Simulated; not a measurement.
**Ac under changes of volume**

One of the cells (38.201 Å³/atom); the others are scaled copies at fixed shape and fractional positions:

```
Ac
1.0
     0.00000    2.67309    2.67309
     2.67309    0.00000    2.67309
     2.67309    2.67309    0.00000
Ac
1
Direct
  0.00000 0.00000 0.00000
```

```yaml
Program: an electronic-structure code
Functional: LDA
Potentials_or_basis: built-in PAW earlier set
Cutoff: "590 eV (not typed: the program's choice for these potentials)"
k_mesh: 9 × 9 × 9
Occupations: fermi-dirac, width 0.05 eV
Spin: no spin polarisation
```

| volume (Å³/atom) | energy over the lowest point (meV/atom) | pressure (GPa) |
| --- | --- | --- |
| 35.953 | 55.20 | 4.2 |
| 36.702 | 37.27 | 3.4 |
| 37.451 | 23.15 | 2.7 |
| 38.201 | ? | ? |
| 38.950 | 4.93 | 1.4 |
| 39.699 | 0.00 | 0.8 |

Q: What does the run at 38.201 Å³/atom give?

A: Energy over the lowest point 12.52 meV/atom; pressure 2.0 GPa.

Worked out: A Birch-Murnaghan fit of order 3 (a polynomial in V^(-2/3)) to the other rows has no minimum within the range. It gives 12.52 meV/atom at 38.201 Å³/atom, against the run's 12.52, and -dE/dV = 1.9 GPa, against 2.0.

Energies are extrapolated to zero smearing.

Caveats: the PAW data sets come from PBE, with cores solved anew for the run's functional, which leaves a small shift of forces and pressure.

Time and hardware: 6 timed runs behind this (LDA single point) needed 1.2 to 1.9 s of wall time each (median 1.4 s), on 2 threads of Arm Neoverse V1. Launch command: `dft run input.yaml --threads 2 --pin off --max-ram 5632MiB --backend cpu --events-out ev --progress --plain --runs-dir out`. The hosts were shared, and the program was a development build.
